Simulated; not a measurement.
Crystal: Mg2Ge.

```
Ge Mg
1.0
     4.73686    0.00000    0.00000
    -2.36843    4.10224    0.00000
     0.00000    0.00000    6.09887
Ge Mg
2 4
Direct
  0.33333 0.66667 0.25000
  0.66667 0.33333 0.75000
  0.33333 0.66667 0.75000
  0.66667 0.33333 0.25000
  0.00000 0.00000 0.50000
  0.00000 0.00000 0.00000
```

The cell comes from a database or a generator and needn't be the stable form of this composition.

- Program: an electronic-structure code
- Task: single point
- Functional: PBE
- Potentials or basis: built-in PAW
- Cutoff: 420 eV (not typed: the program's choice for these potentials)
- k mesh: 7 × 7 × 5
- Occupations: fermi-dirac, width 0.05 eV
- Spin: no spin polarisation

On this cell: pressure 0.1 GPa; largest force under 0.003 eV/Å; band gap on the k mesh none (metal or under the smearing width).

The same run follows on a disturbed copy (atoms moved at random, drawn with an rms of 0.05 Å):

```
CELL_PARAMETERS angstrom
4.73686 0.00000 0.00000
-2.36843 4.10224 0.00000
0.00000 0.00000 6.09887
ATOMIC_POSITIONS crystal
Ge 0.32706 0.65987 0.23961
Ge 0.68201 0.34509 0.75202
Mg 0.33232 0.67144 0.74478
Mg 0.66056 0.32349 0.24631
Mg 0.99977 0.98788 0.49751
Mg 0.99863 0.99543 0.99463
```

Question: What changes?

Answer: The energy (extrapolated to zero smearing) moves by +3.5 meV/atom; pressure 0.2 GPa; largest force 0.341 eV/Å; band gap on the k mesh none (metal or under the smearing width).

Forces on the atoms (eV/Å):
```
Ge   0.079  0.032  0.077
Ge  -0.259 -0.208 -0.074
Mg   0.270  0.001 -0.030
Mg   0.019  0.053  0.041
Mg  -0.077  0.086 -0.073
Mg  -0.032  0.036  0.060
```

Stress tensor (GPa, compression positive):
```
 0.45  0.41  0.01
 0.41 -0.42  0.00
 0.01  0.00  0.51
```

Timing: of two timed runs behind this (PBE single point; inputs of 6 atoms), the shorter took 3.9 s of wall time and the longer 15 s, on 2 threads of Intel Xeon Platinum 8488C (Sapphire Rapids). Launch command: `dft run input.yaml --threads 2 --pin off --max-ram 5120MiB --backend cpu --events-out ev --progress --plain --runs-dir out`. The hosts were shared with other jobs. The program was a development build.
